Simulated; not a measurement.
# LaI2: energy and pressure over a range of volumes

The task here is to estimate one member of a computed series from the others.

Method: DFT PBEsol, scalar-relativistic.

### Starting point

The structure is tetragonal, space group I4/mmm (No. 139). Conventional cell: a = 3.922 Å, b = 3.922 Å, c = 13.970 Å, α = 90.00°, β = 90.00°, γ = 90.00°. Around La (site symmetry 4/mmm) lie 8 I at 3.35 Å. I (site symmetry 4mm) is surrounded by 4 La at 3.35 Å.

Coordinates:

```xyz
3
Lattice="-1.9610 1.9610 6.9850 1.9610 -1.9610 6.9850 1.9610 1.9610 -6.9850" Properties=species:S:1:pos:R:3 pbc="T T T"
La    0.0000    0.0000    0.0000
I     0.0000    0.0000    5.0991
I     0.0000    0.0000    8.8710
```

Atoms are numbered in the order of the input: La1, I2, I3.

The first run:

File input.yaml:

```yaml
crystal:
  lattice:
    - [-1.9344967511, 1.9344967511, 6.8905965357]
    - [1.9344967511, -1.9344967511, 6.8905965357]
    - [1.9344967511, 1.9344967511, -6.8905965357]
  atoms:
    - { symbol: La, position: [0.0, 0.0, 0.0] }
    - { symbol: I, position: [0.365, 0.365, 0.0] }
    - { symbol: I, position: [0.635, 0.635, 0.0] }
kpoints:
  mp_grid: { grid: [9, 9, 9] }
  band_path:
    path:
      - [0.0, 0.0, 0.0]
      - [0.0, 0.0, 0.5]
      - [0.25, 0.25, 0.25]
      - [0.0, 0.5, 0.0]
      - [0.0, 0.0, 0.0]
      - [0.5, 0.5, -0.5]
      - [0.2697043619, 0.7302956381, -0.2697043619]
      - [-0.2697043619, 0.2697043619, 0.2697043619]
      - [0.0, 0.0, 0.0]
    npoints: 5
scf:
  occupations: { method: fermi_dirac, width: 0.02 }
hamiltonian:
  xc: pbesol
  pseudopotentials: { kind: all_electron, lapw: { basis_error: 0.001 } }
output:
  forces: true
  stress: true
  eigenvalues: true
```

The run is started by

```
$ dft run input.yaml --threads 1 --pin off --max-ram 4096MiB --backend cpu --events-out ev --progress --plain --runs-dir out
```

Among the steps run: Volume × 0.96, LAPW; Volume × 0.96, PAW; Volume × 0.96, crystal datasets; Volume × 0.99, LAPW; Volume × 0.99, PAW; Volume × 0.99, crystal datasets; Volume × 1.02, LAPW; Volume × 1.02, PAW; Volume × 1.02, crystal datasets; Volume × 1.06, LAPW; Volume × 1.06, PAW; Volume × 1.06, crystal datasets.

One of the session's tables, all rows but one given; the rest of the session is left out.

It belongs to the step «The equation of state». 

```
          method  volume (Å³/atom)  pressure (GPa)  largest force (eV/Å)
            LAPW            34.382            0.44                 0.004
            LAPW            35.456           -0.83                 0.152
            LAPW            36.531           -1.90                 0.288
            LAPW            37.963           -3.06                 0.445
             PAW            34.382            0.42                 0.001
             PAW            35.456               ?                     ?
             PAW            36.531           -1.92                 0.290
             PAW            37.963           -3.07                 0.447
crystal datasets            34.382            0.44                 0.004
crystal datasets            35.456           -0.83                 0.152
crystal datasets            36.531           -1.90                 0.288
crystal datasets            37.963           -3.06                 0.445
```

**Question.** Estimate the row for PAW, 35.456.

As computed: pressure (GPa): -0.85; largest force (eV/Å): 0.154. In the column «pressure (GPa)» it lies between crystal datasets, 36.531 (-1.90) and LAPW, 35.456 (-0.83).

Limits of these values: Shape and positions are held, so a fully relaxed modulus can be lower. Warnings in the runs' records: gradients without spin orbit, crystal datasets made.

Timing: 12 timed runs behind this (inputs of 3 atoms) took 8.7 to 25 s of wall time each (median 18 s), on one thread of Intel Xeon Platinum 8559C (Emerald Rapids). The hosts were shared, so the times are rough. The program was a development build.
